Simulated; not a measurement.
**InGaAs$_{2}$: a faulty run and its cure**

Intended: InGaAs$_{2}$, PBEsol, plane waves and PAW. The input:

```yaml
crystal:
  lattice:
    - [2.1144150349, 1.2207580896, 6.9005105933]
    - [-2.1144150349, 1.2207580896, 6.9005105933]
    - [0.0, -2.4415161791, 6.9005105933]
  atoms:
    - { symbol: In, position: [0.624858, 0.624858, 0.624858] }
    - { symbol: Ga, position: [0.124789, 0.124789, 0.124789] }
    - { symbol: As, position: [0.00475, 0.00475, 0.00475] }
    - { symbol: As, position: [0.495604, 0.495604, 0.495604] }
basis:
  ecutwfc: 420
kpoints:
  mp_grid: { grid: [12, 12, 12] }
hamiltonian:
  xc: pbesol
scf:
  occupations: { method: gaussian, width: 0.1 }
output:
  forces: true
  stress: true
  eigenvalues: true
magnetization:
  spin_orbit: true
```

Command:

```bash
dft run input.yaml --threads 1 --pin off --max-ram 2560MiB --backend cpu --events-out ev --progress --plain --runs-dir out
```

The program printed:

```text
Error: inconsistent input (magnetization.spin_orbit, magnetization.noncollinear): true requires noncollinear: true — spin–orbit coupling acts on 2-spinor wavefunctions; set both flags
```

**Question.** What is wrong, and how is it cured?

**Answer.** The fault is spin-orbit coupling without non-collinear spin. The coupling acts on two-component spinors. The cure is the spin-orbit key removed, as no coupling was intended (to keep it, non-collinear spin must be switched on).

Fix:

```diff
-magnetization:
-  spin_orbit: true
```

Result of the mended run: a pressure of -2.68 GPa, no gap.

The mended run took 37 s on 1 thread of Intel(R) Xeon(R) 6975P-C (Granite Rapids) (shared host), peak memory 0.79 GiB.